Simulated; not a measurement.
Crystal: TaSe2.

```
CELL_PARAMETERS angstrom
3.50985 0.00000 0.00000
-1.75492 3.03962 0.00000
0.00000 0.00000 6.59960
ATOMIC_POSITIONS crystal
Ta 0.00000 0.00000 0.00000
Se 0.33333 0.66667 0.24661
Se 0.66667 0.33333 0.75339
```

The cell is a database's computed one.

| Quantity | Value |
| --- | --- |
| Program | unnamed code |
| Task | relaxation of cell and atoms |
| Functional | rPW86-PBE |
| Dispersion | rVV10 |
| Potentials or basis | built-in PAW |
| Cutoff | 420 eV (not typed: the program's choice for these potentials) |
| k mesh | 9 × 9 × 4 |
| Occupations | fermi-dirac, width 0.05 eV |
| Spin | no spin polarisation |

At the start: volume 23.47 Å³/atom.

Problem. How do energy, volume and symmetry change on relaxing?

Solution. It ends after 5 steps and the volume is 22.76 Å³/atom (-3.0 %); space group P-3m1 (No. 164, to 0.05 Å).

Step by step:
```
step  energy change (eV)  largest force (eV/Å)  volume (Å³)
   1              0.0000                0.7767        70.41
   2             -0.0566                0.0339        69.43
   3             -0.0600                0.0199        68.07
   4             -0.0601                0.0025        68.27
   5             -0.0596                0.0023        68.27
```

Final structure:
```cif
data_structure
_symmetry_space_group_name_H-M 'P 1'
_symmetry_Int_Tables_number 1
_cell_length_a 3.5268
_cell_length_b 3.5268
_cell_length_c 6.3378
_cell_angle_alpha 90.000
_cell_angle_beta 90.000
_cell_angle_gamma 120.000
_cell_volume 68.27
loop_
_atom_site_label
_atom_site_type_symbol
_atom_site_fract_x
_atom_site_fract_y
_atom_site_fract_z
_atom_site_occupancy
Ta1 Ta 0.00000 0.00000 0.00000 1
Se1 Se 0.33333 0.66667 0.26362 1
Se2 Se 0.66667 0.33333 0.73638 1
```

Caveat: the plane-wave basis is chosen anew once the cell has moved, so the energies of steps on either side of that aren't comparable; the PAW data sets come from PBE, with cores solved anew for the run's functional, which leaves a small shift of forces and pressure.

Timing: the run behind this (3 atoms in its input) needed 11 s of wall time on 2 threads of Intel Xeon Platinum 8581C (Emerald Rapids), with a peak memory of 0.52 GiB. The command was `dft run input.yaml --threads 2 --pin off --max-ram 5120MiB --backend cpu --events-out ev --progress --plain --runs-dir out`. The host was shared, and the program was a development build.
